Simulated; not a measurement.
**LaN: equation of state with r2SCAN**

Crystal: LaN.

```
La N
1.0
     4.45848    0.00000    0.00000
     0.00000    4.45848    0.00000
     0.00000    0.00000    3.75611
La N
2 2
Cartesian
  0.0000 2.2292 2.7739
  2.2292 0.0000 0.9822
  0.0000 0.0000 0.0000
  2.2292 2.2292 0.0000
```

The cell comes from a database or a generator and needn't be the stable form of this composition.

```yaml
Program: an electronic-structure code
Task: equation of state
Functional: r2SCAN
Potentials_or_basis: all-electron LAPW, scalar-relativistic
Basis_error_allowed: 0.002 eV/atom
k_mesh: 6 × 6 × 7
Occupations: fermi-dirac, width 0.05 eV
Spin: no spin polarisation
```

| Quantity | Value |
| --- | --- |
| Equilibrium volume | 18.52 Å³/atom |
| Bulk modulus at fixed shape and positions | 115 GPa |
| Pressure derivative of the bulk modulus | 4.0 |

Energy against volume, from the lowest point:
```
volume (Å³/atom)  energy (meV/atom)
          17.546              19.86
          17.919               7.07
          18.293               0.66
          18.666               0.00
          19.039               4.58
          19.413              13.86
          19.786              27.42
```

All runs of the series together: 86 s on 4 threads of AMD EPYC 7R43 64-Core Processor (Zen 3), on a shared host.

Caveat: the cell was scaled at fixed shape and fractional positions, which overstates the stiffness of a crystal with free parameters, most of all of layers and chains. The run has no spin-orbit coupling, so splittings on La are missing.
